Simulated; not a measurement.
**MgI2: the effect of functional**

Crystal: MgI2.

```xyz
3
Lattice="4.0555 0.0000 0.0000 -2.0277 3.5122 0.0000 0.0000 0.0000 6.7396" Properties=species:S:1:pos:R:3 pbc="T T T"
I     2.0277    1.1707    5.0547
I     0.0000    2.3414    1.6849
Mg    0.0000    0.0000    0.0000
```

The cell isn't the ideal one: volume scaled by 0.94.

Alike in all runs:

- Program: an electronic-structure code
- Task: single point
- Potentials or basis: all-electron LAPW, scalar-relativistic
- Cutoff: 163 eV (chosen from the basis error)
- Basis error allowed: 0.002 eV/atom
- k mesh: 8 × 8 × 4
- Occupations: fermi-dirac, width 0.05 eV
- Spin: no spin polarisation

```csv
functional,gap on the mesh (eV),pressure (GPa),largest force (eV/Å)
LDA,3.38,-0.1,0.11
PBEsol,3.48,1.2,0.02
r2SCAN,?,?,?
```

Problem. What does the run with functional r2SCAN give?

Solution. gap on the mesh 4.16 eV; pressure 2.4 GPa; largest force 0.02 eV/Å.

Caveats: spin-orbit coupling is left out, which moves the levels of the heavy elements; the cell's inner coordinates are idealised or old, which leaves forces on the atoms; this functional lacks dispersion, which binds the layers, so the pressure and a relaxed spacing across them are unreliable (some runs).

A k mesh can miss the band edges.

Wall times with 3 atoms in the input: PBEsol single point, 6.5 s on 2 threads of Arm Neoverse V2; LDA single point, 7.2 s on 2 threads of Arm Neoverse V1; r2SCAN single point, 8.9 s on 2 threads of Arm Neoverse V1. The times give a sense of scale, and aren't a controlled comparison. The hosts were shared with other jobs. The program was a development build.
